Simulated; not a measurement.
# ZnNi: properties at the relaxed cell

One table from this session's results is given with a row withheld; the runs are named, their logs left out.

Computed with an electronic-structure code (DFT PBE, scalar-relativistic, plane waves, PAW, unless a step's input says otherwise).

1 further run of the same task is left out (set aside as unsound or not needed).

## The starting structure

The structure is tetragonal, space group P4/mmm (No. 123). The conventional cell has a = 2.713 Å, b = 2.713 Å, c = 3.280 Å, α = 90.00°, β = 90.00°, γ = 90.00°. Zn (site symmetry 4/mmm) has 8 Ni at 2.52 Å and 4 Zn at 2.71 Å as nearest neighbours. Ni (site symmetry 4/mmm) is surrounded by 8 Zn at 2.52 Å and 4 Ni at 2.71 Å.

Coordinates:

```xyz
2
Lattice="2.7134 0.0000 0.0000 0.0000 2.7134 0.0000 0.0000 0.0000 3.2796" Properties=species:S:1:pos:R:3 pbc="T T T"
Zn    1.3567    1.3567    1.6398
Ni    0.0000    0.0000    0.0000
```

This cell was relaxed beforehand with the same method: volume 12.07 Å³/atom, gap on the mesh none (metal).

The first run:

File input.yaml:

```yaml
crystal:
  lattice:
    - [2.7134434816, 0.0, 0.0]
    - [0.0, 2.7134434816, 0.0]
    - [0.0, 0.0, 3.2795750547]
  atoms:
    - { symbol: Zn, position: [0.5, 0.5, 0.5] }
    - { symbol: Ni, position: [0.0, 0.0, 0.0] }
basis:
  ecutwfc: 420
kpoints:
  mp_grid: { grid: [16, 16, 14] }
  band_path:
    path:
      - [[0.0, 0.0, 0.0], [0.0, 0.5, 0.0], [0.5, 0.5, 0.0], [0.0, 0.0, 0.0], [0.0, 0.0, 0.5], [0.0, 0.5, 0.5], [0.5, 0.5, 0.5], [0.0, 0.0, 0.5]]
      - [[0.0, 0.5, 0.0], [0.0, 0.5, 0.5]]
      - [[0.5, 0.5, 0.0], [0.5, 0.5, 0.5]]
    npoints: 14
hamiltonian:
  xc: pbe
scf:
  occupations: { method: gaussian, width: 0.1 }
  n_extra_bands: 6
output:
  forces: true
  stress: true
  eigenvalues: true
  populations: true
  dos: { projected: true, de: 0.02, nscf_kmesh: { grid: [24, 24, 21] } }
  bader: true
  write_density: true
  write_potential: true
  elf: true
  volumetric_format: npy
```

Started as:

```console
$ dft run input.yaml --threads 1 --pin off --max-ram 2560MiB --backend cpu --events-out ev --progress --plain --runs-dir out
```

Among the steps run: Electronic structure at the relaxed geometry; The cell as listed, for comparison; Volume × 0.97; Volume × 1.03; Volume × 0.94; The cell scaled to 1.06 of its volume; The cell scaled to 0.91 of its volume; The cell scaled to 1.10 of its volume; Point at V/V0 = 0.88.

One table of the session follows, with a row left open; its other results are not shown here.

It belongs to the step «Equation of state». 

| volume (Å³/atom) | energy above the lowest point (meV/atom) | pressure (GPa) |
| --- | --- | --- |
| 10.625 | 102.6 | 25.76 |
| 10.987 | 54.1 | 17.52 |
| 11.349 | 22.5 | 10.62 |
| 11.711 | 5.3 | 4.84 |
| 12.073 | 0.0 | 0.00 |
| 12.436 | ? | ? |
| 12.798 | 17.9 | -7.45 |
| 13.281 | 46.2 | -11.13 |

Estimate the missing values for volume (Å³/atom) = 12.436.

Worked estimate for «energy above the lowest point (meV/atom)». A straight line through the neighbours (12.073, 0.0) and (12.798, 17.9) gives 0.0 + (17.9 − 0.0) × (12.436 − 12.073) / (12.798 − 12.073) = 9.0; a parabola fitted to 4 rows on both sides gives 4.9.

The run gave: energy above the lowest point (meV/atom): 4.8; pressure (GPa): -4.06. In «energy above the lowest point (meV/atom)» the line misses by +4.2 and the parabola by +0.1.

To keep in mind: The projections leave out shells that the potentials don't hold, such as empty d states. Spin polarisation is off in the runs that give these values; a magnetic solution could lie lower.

Wall-clock times with 2 atoms in the input, where recorded: PBE fixed-volume relaxation (7 runs), 16 to 32 s each; PBE single point (2 runs), 8.1 to 35 s each; PBE cell relaxation, 80 s. They ran on one thread (processor not recorded). Each time covers all that its run computed. The program was a development build.
